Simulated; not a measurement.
Relaxed bulk HfS:

```cif
data_structure
_symmetry_space_group_name_H-M 'P-6m2'
_symmetry_Int_Tables_number 187
_cell_length_a 3.3584
_cell_length_b 3.3584
_cell_length_c 3.4075
_cell_angle_alpha 90.000
_cell_angle_beta 90.000
_cell_angle_gamma 120.000
_cell_volume 33.28
loop_
_atom_site_label
_atom_site_type_symbol
_atom_site_symmetry_multiplicity
_atom_site_Wyckoff_symbol
_atom_site_fract_x
_atom_site_fract_y
_atom_site_fract_z
_atom_site_occupancy
Hf1 Hf 1 a 0.00000 0.00000 0.00000 1
S1 S 1 f 0.66667 0.33333 0.50000 1
```

Miller indices refer to the conventional cell of P-6m2 (No. 187), a = 3.358 Å, b = 3.358 Å, c = 3.407 Å, α = 90.00°, β = 90.00°, γ = 120.00°.

Consider the (101) slab of 10 planes, 9.2 Å thick with 15 Å of vacuum as cut; outer planes S (top) and Hf (bottom), all atoms relaxed.

All numbers below come from DFT PBEsol, scalar-relativistic, plane waves, PAW. Cutoff 420 eV; k points 11×8×1 on the computed 10-atom cell (Γ-centred); Gaussian smearing, width 0.10 eV; no spin polarisation. A dipole correction removes the field between periodic images along c.

The work function read from the bulk's Fermi level differs by 0.16 eV, so the slab's middle doesn't match the bulk reference (too thin, or relaxed to another structure or magnetic state).

**Question.** Give the surface energy (mean of both faces).

**Answer.** 1.84 J/m².

**Question.** Predict the work function.

**Answer.** 3.53 eV (top), 3.15 eV (bottom).

**Question.** Give the dipole of the slab along +c, per cell.

**Answer.** -0.03 e·Å.

**Question.** The top two planes lie 0.369 Å apart in the bulk. How does relaxation change this?

**Answer.** The spacing becomes 0.509 Å (+38.2 %).

Spin-orbit coupling is left out, which matters for the bands of heavy elements.

Wall time of the runs, where recorded: PBEsol cell relaxation (2 atoms), 46 s; PBEsol single point (2 runs, 2 to 10 atoms), 39 s to 4.9 min each; PBEsol relaxation (10 atoms), 24 min. They ran on one thread of various AMD EPYC, Arm Neoverse and Intel Xeon processors. Launch command of the longest: `dft run input.yaml --threads 1 --pin off --max-ram 2560MiB --backend cpu --events-out ev --progress --plain --runs-dir out`. This isn't a like-for-like benchmark. The hosts were shared, and the program was a development build.
